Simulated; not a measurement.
A surface is cut from this relaxed crystal of Ti2C:

```
Ti C
1.0
     1.52640    0.88127    4.77274
    -1.52640    0.88127    4.77274
     0.00000   -1.76254    4.77274
Ti C
2 1
Direct
  0.24582 0.24582 0.24582
  0.75418 0.75418 0.75418
  0.50000 0.50000 0.50000
```

Miller indices refer to the conventional cell of R-3m (No. 166), a = 3.053 Å, b = 3.053 Å, c = 14.318 Å, α = 90.00°, β = 90.00°, γ = 120.00°.

The (001) slab of 9 planes, 11.8 Å thick with 15 Å of vacuum as cut; outer planes Ti (top) and Ti (bottom).

The calculation used an electronic-structure code, DFT PBEsol, scalar-relativistic, plane waves, PAW. Plane waves to 420 eV, a k mesh through Γ of 12×12×1 on the computed 9-atom cell and Gaussian smearing (0.10 eV); no spin polarisation. The cell repeats along c with a dipole correction in the vacuum.

Results for the relaxed slab:

- Surface energy (mean of both faces): 1.96 J/m²
- Work function: 4.56 eV

Relaxation lowers the energy by 0.023 J/m² a face; the largest move is 0.030 Å.

```tsv
plane (bottom to top)	atoms	spacing to next, bulk (Å)	relaxed (Å)	change (%)
1	Ti	1.133	1.084	-4.4
2	C	1.133	1.168	+3.0
3	Ti	2.506	2.491	-0.6
4	Ti	1.133	1.134	0.0
5	C	1.133	1.134	0.0
6	Ti	2.506	2.491	-0.6
7	Ti	1.133	1.168	+3.0
8	C	1.133	1.084	-4.4
9	Ti
```

Wall-clock times, where recorded: PBEsol single point (2 runs, 3 to 9 atoms), 4.7 to 14 s each; PBEsol relaxation (9 atoms), 66 s; PBEsol cell relaxation (3 atoms), 69 s. They ran on one thread of Intel Xeon 6975P-C (Granite Rapids). The times give a sense of scale, and aren't a controlled comparison. The hosts were shared, and the program was a development build.
